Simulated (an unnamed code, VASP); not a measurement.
# SnO2 (P4_2/mnm): VASP beside the unnamed code, part 2 of 2

Aim: how closely do two programs agree when they are given the same cell, functional and k mesh? The cell is taken from a series of runs on this material, whose earlier steps may have relaxed, scaled, displaced or heated it; both programs get it as it stands.

VASP 6.6.1 and the unnamed code.

So far. Step 2 (VASP: single point, PBEsol): The run ends at a pressure of 0.45 GPa, with forces up to 0.0035 eV/Å.

## 3. The unnamed code: single point, PBEsol

Level of this step: the unnamed code beside VASP: Kohn-Sham DFT, plane waves, PBEsol (unnamed code).

The unnamed code runs on its PAW soft_1 files.

The same cell, functional, mesh and smearing now go to the unnamed code.

The input, input.yaml:

```yaml
crystal:
  lattice:
    - [0.0, 4.76781182, 3.21190266]
    - [4.76781182, 0.0, 3.21190266]
    - [4.76781182, 4.76781182, 0.0]
  atoms:
    - { symbol: Sn, position: [0.25, 0.25, 0.25] }
    - { symbol: Sn, position: [0.75, 0.75, 0.75] }
    - { symbol: Sn, position: [1.895003084255e-21, -1.895003084255e-21, -1.895003084255e-21] }
    - { symbol: Sn, position: [0.5, 0.5, 0.5] }
    - { symbol: O, position: [0.05654939378326, 0.4434506062167, 0.75] }
    - { symbol: O, position: [0.5565493937833, 0.9434506062167, 0.25] }
    - { symbol: O, position: [0.4434506062167, 0.05654939378326, 0.75] }
    - { symbol: O, position: [0.9434506062167, 0.5565493937833, 0.25] }
    - { symbol: O, position: [-6.148475587306e-37, -6.148475587306e-37, 0.3065493937833] }
    - { symbol: O, position: [0.5, 0.5, 0.8065493937833] }
    - { symbol: O, position: [-6.148475587306e-37, -6.148475587306e-37, 0.6934506062167] }
    - { symbol: O, position: [0.5, 0.5, 0.1934506062167] }
basis:
  ecutwfc: 420.0
  ecutrho_ratio: 4
  xc_grid: 2
  fft_grid_basis: typed
  precision: f64
kpoints:
  mp_grid: { grid: [2, 2, 2] }
  band_path: { path: [VBM, CBM], npoints: 1 }
hamiltonian:
  xc: pbesol
  pseudopotentials:
    kind: paw
    xc_functional: pbe
    paw: { folder: soft_1, O: "soft_1/O.paw", Sn: "soft_1/Sn.paw" }
scf:
  max_iter: 80
  self_checks: high
  occupations: { method: fermi_dirac, width: 0.01 }
output:
  forces: true
checkpoint:
  write: "../host.semi.run"
  compress: false
  write_wavefunctions: true
  write_every: 100000
```

Command:

```bash
dft run input.yaml --threads 32 --pin off --max-ram 84787MiB --backend cuda --events-out ev --progress --plain --runs-dir out --max-vram 78GiB
```

Numbers of over 12 decimals in the logs are rounded to 6 here.

What it wrote:

```text
Engine: dft, aarch64-unknown-linux-gnu
Pseudopotentials: kind: paw
Pseudopotential: Sn, paw, valence charge 14, recommended cutoff 420 eV (normal), soft_1/Sn.paw
Pseudopotential: O, paw, valence charge 6, recommended cutoff 420 eV (normal), soft_1/O.paw
Functional definition: PBEsol
  exchange = pbesol_x
  correlation = pbesol_c
device memory: the entry about to start is reckoned to put 4.5 GiB on a device that reports 173.3 GiB free (of which the cap on the GPU budget leaves the run 78.0 GiB)
GPU FFT provider: cuFFT
GPU libraries: cuBLAS 13.8.1, cuFFT 12.4.0, cuSOLVER 12.3.2
Crystal: 12 atoms, lattice volume = 146.026 Å³
Basis set: ecut = 420 eV, 2883 PW (Γ), exchange–correlation on 80×80×96 points (8 copies of the dense FFT grid, shifted against one another)
Bands: 64, of which v1, the nominal top of the filled ones, is band 52 counted from 1 (51 counted from 0)
Symmetry: 32 space group operations
Space group: P42/mnm (ITA 136), of the structure as read, at distance tolerance 5.3e-5 Å
k-points: 4 of 8
Non-local potential: Sn, projectors of the file, l = 0: 2, l = 1: 2, l = 2: 2, l = 3: 1
Non-local potential: O, projectors of the file, l = 0: 2, l = 1: 2, l = 2: 1
PAW form: soft (Blöchl's): semilocal exchange-correlation on the pseudo side does not see the compensation charge
PAW frozen core: Sn, regenerated for the run's functional, and the local potential with it (the file was generated under x = pbe(κ = 0.804, μ = 0.219515), c = pbe(β = 0.066725))
PAW frozen core: O, regenerated for the run's functional, and the local potential with it (the file was generated under x = pbe(κ = 0.804, μ = 0.219515), c = pbe(β = 0.066725))
PAW one-centre angular grid: Sn, 590 points (default); XC on 64 Gauss nodes
PAW one-centre angular grid: O, 110 points (default); XC on 64 Gauss nodes
Initial density: superposition of atomic densities (chi_scale 0.1, normalization cell, long waves kept (reshape's long-wave potential 0.00 eV rms))
Initial wavefunctions: pseudopotential atomic-orbital guess
GPU buffer pool allocated for 76800 grid points (all kernels)
GPU transforms: local potential and band sums: pruned to the plane-wave sphere, on 40×40×45
Functional: x = pbesol(κ = 0.804, μ = 0.123457), c = pbesol(β = 0.046)
SCF iter   1: F=—  HF=-28287.485448 eV  |Δ(HF+E_count)|=         —  Δρ=6.97e-2  dr2=5.24e0  Hψ=1013
preconditioner: auto → Resta (q_TF=auto, 2.578 Å⁻¹)  ε∞=3.5  [insulator: Δε(μ)=1.304 eV  Ē_g=19.860 eV  σ=0.010 eV  W_gap=1.00  n_scr=42 (ndim 8)  ℏωp=31.3 eV  f_vac=0.000  D(μ)=0.00/eV (n_scr^D=0)  ε∞_Penn≈3.5]
SCF iter   2: F=—  HF=-28286.567655 eV  |Δ(HF+E_count)|=   9.18e-1  Δρ=3.57e-2  dr2=1.36e0  Hψ=528
SCF iter   3: F=—  HF=-28286.322252 eV  |Δ(HF+E_count)|=   2.45e-1  Δρ=5.14e-3  dr2=3.37e-2  Hψ=397
SCF iter   4: F=—  HF=-28286.329122 eV  |Δ(HF+E_count)|=   6.87e-3  Δρ=1.04e-3  dr2=1.05e-3  Hψ=446
SCF iter   5: F=—  HF=-28286.330196 eV  |Δ(HF+E_count)|=   1.07e-3  Δρ=2.07e-4  dr2=6.08e-5  Hψ=368
SCF iter   6: F=—  HF=-28286.330212 eV  |Δ(HF+E_count)|=   1.64e-5  Δρ=6.93e-5  dr2=5.79e-6  Hψ=382
SCF iter   7: F=—  HF=-28286.330211 eV  |Δ(HF+E_count)|=   1.18e-6  Δρ=1.36e-5  dr2=3.04e-7  Hψ=428
SCF iter   8: F=-28286.330211 eV  HF=-28286.330211 eV  |Δ(HF+E_count)|=   1.99e-7  Δρ=2.29e-6  dr2=6.84e-9  Hψ=1167
SCF 1 converged in 8 iterations: F = -28286.330211 eV  dr2 = 6.84e-9
  greatest PAW one-centre occupation: 0.996 electrons in one spin orbital (limit 2), on the Sn atom at site 1 (counted from 0), in its partial waves of l = 2
device memory: the entry about to start is reckoned to put 5.8 GiB (of the 5.8 GiB reckoned in all, the device holds 0.1 GiB already) on a device that reports 173.2 GiB free (of which the cap on the GPU budget leaves the run 78.0 GiB)
NSCF: frozen V_eff on 4 k-points
the band table was solved once the SCF had ended and its energy, with any forces and stress, was formed, with the checks that follow a solve (1005 applications of the Hamiltonian). They found nothing against the state; the energy, forces and stress were not computed again (output.eigenvalues in the input reference)
device memory: the entry about to start is reckoned to put 3.3 GiB on a device that reports 173.2 GiB free (of which the cap on the GPU budget leaves the run 78.0 GiB)
NSCF: frozen V_eff on 30 k-points, pencils in batches of 32, up to order 284
device memory: the entry about to start is reckoned to put 3.3 GiB on a device that reports 173.2 GiB free (of which the cap on the GPU budget leaves the run 78.0 GiB)
NSCF: frozen V_eff on 30 k-points, pencils in batches of 32, up to order 284
device memory: the entry about to start is reckoned to put 5.7 GiB on a device that reports 173.2 GiB free (of which the cap on the GPU budget leaves the run 78.0 GiB)
NSCF: frozen V_eff on 5 k-points
device memory: the entry about to start is reckoned to put 3.5 GiB on a device that reports 173.2 GiB free (of which the cap on the GPU budget leaves the run 78.0 GiB)
NSCF: frozen V_eff on 3 k-points
device memory: the entry about to start is reckoned to put 3.5 GiB on a device that reports 173.2 GiB free (of which the cap on the GPU budget leaves the run 78.0 GiB)
NSCF: frozen V_eff on 3 k-points
device memory: the entry about to start is reckoned to put 3.5 GiB on a device that reports 173.2 GiB free (of which the cap on the GPU budget leaves the run 78.0 GiB)
NSCF: frozen V_eff on 3 k-points
device memory: the entry about to start is reckoned to put 3.5 GiB on a device that reports 173.2 GiB free (of which the cap on the GPU budget leaves the run 78.0 GiB)
NSCF: frozen V_eff on 3 k-points
device memory: the entry about to start is reckoned to put 3.5 GiB on a device that reports 173.2 GiB free (of which the cap on the GPU budget leaves the run 78.0 GiB)
NSCF: frozen V_eff on 3 k-points
device memory: the entry about to start is reckoned to put 2.3 GiB on a device that reports 173.2 GiB free (of which the cap on the GPU budget leaves the run 78.0 GiB)
NSCF: frozen V_eff on 2 k-points
SCF converged after 8 iterations
Free energy (F): -28286.330211 eV
Harris-Foulkes:  -28286.330211 eV  (|F-HF|=6.81e-9)
Internal energy: -28286.330211 eV  (E = F + TS)
E sigma→0 (E₀):  -28286.330211 eV
Fermi energy:    9.606399 eV
--- Per-component energies (eV) ---
  E_band       = -267.025571
  E_kinetic    = 2030.497700
  E_local      = -6399.159226  (includes V_loc(G=0)·N_el)
  E_nonlocal   = 1012.099402
  E_hartree    = 2899.756885
  E_xc         = -1059.987116
  E_vxc        = -1043.417271  (∫ρ·V_xc dr)
  E_paw        = -18459.063767  (= ΣΔE_a)
  E_vpaw       = -1666.568274  (= ΣTr[D̂ρ^β])
  E_aug_tail   = 0.007826  (compensation charges beyond the density's cutoff)
  E_ewald      = -8311.903577
  E_core_change = 1.421661  (= ΣΔE_core)
  E_smearing   = -0.000000  (= −TS)
  E_closure    = -0.000000  (closes the sum)
  Σ components = -28286.330211   (vs F -28286.330211, Δ=0.00e0)
--- Forces (eV/Å), atoms counted from 1 ---
  atom   1  Sn    -0.00000000    -0.00000000    -0.00000000
  atom   2  Sn    -0.00000000    -0.00000000    -0.00000000
  atom   3  Sn     0.00000000    -0.00000000    -0.00000000
  atom   4  Sn     0.00000000    -0.00000000     0.00000000
  atom   5  O     -0.01201543     0.01201543    -0.00000000
  atom   6  O     -0.01201543     0.01201543    -0.00000000
  [... 6 more lines of this table ...]
  max |Σ_I F_I| component: 3.12e-17 eV/Å
--- Band table (eV) ---
  k-point 0: bands = ["-11.8911", "-11.6491", "-11.6491", "-11.1944", "-11.1944", "-11.1581", "-10.9092", "-10.8853", "-10.8853", "-10.8074", "-10.7666", "-10.7606", "-10.7606", "-10.7001", "-10.7001"
  k-point 1: bands = ["-11.6121", "-11.6121", "-11.3726", "-11.3726", "-11.3150", "-11.3150", "-10.9852", "-10.9852", "-10.8089", "-10.8089", "-10.7862", "-10.7862", "-10.7312", "-10.7312", "-10.7098"
  k-point 2: bands = ["-11.8157", "-11.8157", "-11.5527", "-11.5527", "-10.9037", "-10.9037", "-10.9020", "-10.9020", "-10.8774", "-10.8774", "-10.7606", "-10.7606", "-10.7216", "-10.7216", "-10.6991"
  k-point 3: bands = ["-11.6384", "-11.6384", "-11.6362", "-11.6362", "-11.1780", "-11.1780", "-10.8877", "-10.8877", "-10.8837", "-10.8837", "-10.7581", "-10.7581", "-10.7172", "-10.7172", "-10.7063"
```

The job ended after 2.9 s (1 × NVIDIA GB200 (shared by up to 2 runs) with 32 threads of Arm Neoverse V2, shared host; peak memory 1.1 GiB).

## 4. Comparison

Known differences besides the potentials themselves: the cutoff is 420 eV in the unnamed code and 520 eV in VASP; the unnamed code makes its cores anew for this functional, VASP keeps those of its PBE data sets. Total energies have different zeros and are not compared.

Both answers:

```tsv
quantity	unnamed code	VASP	difference
gap on the k mesh (eV)	0.916	0.911	+0.005
```

The largest component of a force difference here is 14 meV/Å. A gap on the mesh is an upper bound, since the band edges may lie between its points.

## 5. Results

```yaml
difference_in_gap_on_the_k_mesh_single_point_pbesol: 0.0049 eV
r_m_s_force_difference_single_point_pbesol: 9.7 meV/Å
```

In words: The r.m.s. force difference is 9.7 meV/Å (single point, PBEsol), within the 12 meV/Å picked in this series as the mark of a large difference. Such differences can come from data sets, numerical settings and the points named under the comparisons, not from the functional's error against experiment.

[Lines on the potential files, build, host, timing and source positions are cut from VASP's logs without a mark.]

[Logs are printed without paths, hosts, clocks, repeated set-up lines and the standing remarks that a program may print on its own settings, such as how far it seeks lower states.]

[Hosts, paths, dates, database ids (printed as entryN), source tags and the programs' standing remarks are cut or masked in the printed files.]

[VASP runs that did not converge can be left out without a line of their own.]
